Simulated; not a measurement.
LuSb2:

```
Lu Sb
1.0
     1.64289   -3.15505    0.00000
     1.64289    3.15505    0.00000
     0.00000    0.00000    8.62878
Lu Sb
1 2
Cartesian
  0.0000 0.0000 0.0000
  0.8214 1.5775 2.4900
  0.8214 -1.5775 6.1387
```

The cell comes from a database or a generator and needn't be the stable form of this composition.

```yaml
Program: an electronic-structure code
Task: single point
Functional: PBE
Potentials_or_basis: built-in PAW
Cutoff: "420 eV (not typed: the program's choice for these potentials)"
k_mesh: 9 × 9 × 3
Occupations: fermi-dirac, width 0.05 eV
Spin: no spin polarisation
```

On this cell: pressure -0.4 GPa; largest force 0.004 eV/Å; band gap on the k mesh none (metal or under the smearing width).

The same run follows on a disturbed copy (atoms moved at random, drawn with an rms of 0.05 Å):

```
CELL_PARAMETERS angstrom
1.64289 -3.15505 0.00000
1.64289 3.15505 0.00000
0.00000 0.00000 8.62878
ATOMIC_POSITIONS crystal
Lu 0.98304 0.99329 0.00427
Sb 0.99541 0.49996 0.29257
Sb 0.51529 0.00221 0.71548
```

Problem. What changes?

Solution. The energy (extrapolated to zero smearing) moves by +3.1 meV/atom; pressure -0.3 GPa; largest force 0.193 eV/Å; band gap on the k mesh none (metal or under the smearing width).

Forces on the atoms (eV/Å):
```
Lu   0.093 -0.156  0.011
Sb   0.004 -0.011  0.006
Sb  -0.097  0.166 -0.016
```

Stress tensor (GPa, compression positive):
```
 0.50  0.02  0.44
 0.02 -1.40 -0.80
 0.44 -0.80 -0.04
```

Timing: of two timed runs behind this (PBE single point; inputs of 3 atoms), the shorter needed 9.1 s of wall time and the longer 28 s, on 2 threads of Arm Neoverse V1. Launch command: `dft run input.yaml --threads 2 --pin off --max-ram 5120MiB --backend cpu --events-out ev --progress --plain --runs-dir out`. The hosts were shared, so the times are rough. The program was a development build.
